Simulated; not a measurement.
**LiAg: an elastic run with strain amplitude 0.05**

The calculation used an electronic-structure code, DFT PBE, scalar-relativistic, plane waves, PAW.

Launched with:
```bash
dft run input.yaml --threads 1 --pin off --max-ram 2560MiB --backend cpu --events-out ev --progress --plain --runs-dir out
```

Input (bare energies are in eV):
```yaml
crystal:
  lattice:
    - [3.1780612799, 0.0, 0.0]
    - [0.0, 3.1780612799, 0.0]
    - [0.0, 0.0, 3.1780612799]
  atoms:
    - { symbol: Li, position: [0.0, 0.0, 0.0] }
    - { symbol: Ag, position: [0.5, 0.5, 0.5] }
basis:
  ecutwfc: 420
kpoints:
  mp_grid: { grid: [14, 14, 14] }
hamiltonian:
  xc: pbe
scf:
  occupations: { method: fermi_dirac, width: 0.15 }
output:
  forces: true
  stress: true
  eigenvalues: true
elastic:
  mode: relaxed_ion
  stencil: two_point
  amplitude: 0.05
```

From the output:
```
--- Elastic constants: 2 strain directions × 2 members + reference (group order 48) ---
  dense FFT box of the reference and of every strained cell: 24×24×24
  strains applied: 11, 23; error gains: componentwise 1.00 (the most a stress slope's error grows in a printed constant), spectral 1.73 (1 for all six strains in a standard setting)
  C = ∂σ_k/∂η_j (tension-positive GPa; Voigt order 11 22 33 23 13 12):
        45.779     41.026     41.026     -0.000     -0.000     -0.000
        41.026     45.779     41.026     -0.000     -0.000     -0.000
        41.026     41.026     45.779     -0.000     -0.000     -0.000
        -0.000     -0.000      0.000     29.624     -0.000      0.000
         0.000     -0.000     -0.000      0.000     29.624     -0.000
        -0.000      0.000      0.000      0.000      0.000     29.624
  reference stress σ⁰ (GPa):     -0.005     -0.005     -0.005     -0.000     -0.000      0.000
  C* (energy form; C + prestress term) asymmetry max|C*_kj − C*_jk| = 1.421e-14 GPa — a small one proves nothing (zero by symmetry where the batch's group is 432, −43m or m−3m); a large one is finite-difference/SCF noise where every solve ...
  moduli (Voigt/Reuss/Hill, GPa): K = 42.61/42.61/42.61   G = 18.73/5.30/12.01   E = 32.95   ν = 0.371
  mechanically stable: yes (min eigenvalue of sym C = 4.75 GPa)
  strain η (Voigt 11):  stress-route row diagonal C_11 = 45.78 GPa, energy-path curvature d²(F+E_count+ΔE)/dδ²/Ω₀ = 43.75 GPa
         δ    σ_11 (GPa) F (eV) n_scf n_hpsi n_pw
    -5.000e-2      -2.7741       -7795.6989194       9   93118    612   relax 0 steps, max|allowed force component| 2.53e-29 eV/Å
     5.000e-2       1.8039       -7795.7019948       8   83173    680   relax 0 steps, max|allowed force component| 5.01e-29 eV/Å
  strain η (Voigt 23):  stress-route row diagonal C_44 = 29.62 GPa, energy-path curvature d²(F+E_count+ΔE)/dδ²/Ω₀ = 29.46 GPa
         δ    σ_23 (GPa) F (eV) n_scf n_hpsi n_pw
    -5.000e-2      -1.4812       -7795.7040356       7  138187    645   relax 0 steps, max|allowed force component| 2.50e-29 eV/Å
     5.000e-2       1.4812       -7795.7040356       7  121003    645   relax 0 steps, max|allowed force component| 1.26e-29 eV/Å
```

The run took 76 s on 1 thread of Arm Neoverse N1, with other jobs on the host, peak memory 0.53 GiB.

Beside the reference run (Plane waves to 420 eV; Γ-centred k mesh 14×14×14; Fermi-Dirac smearing of 0.15 eV. No spin polarisation.), the elastic coefficients (GPa; two-point stencil, strain 0.002 and ions relaxed unless stated):
```tsv
setting	C11	C12	C44
reference run	41.8	41.4	29.3
strain amplitude 0.05	45.8	41.0	29.6
```

In a metal, frequencies and elastic constants depend on the k mesh and the smearing, soft modes and shear constants most.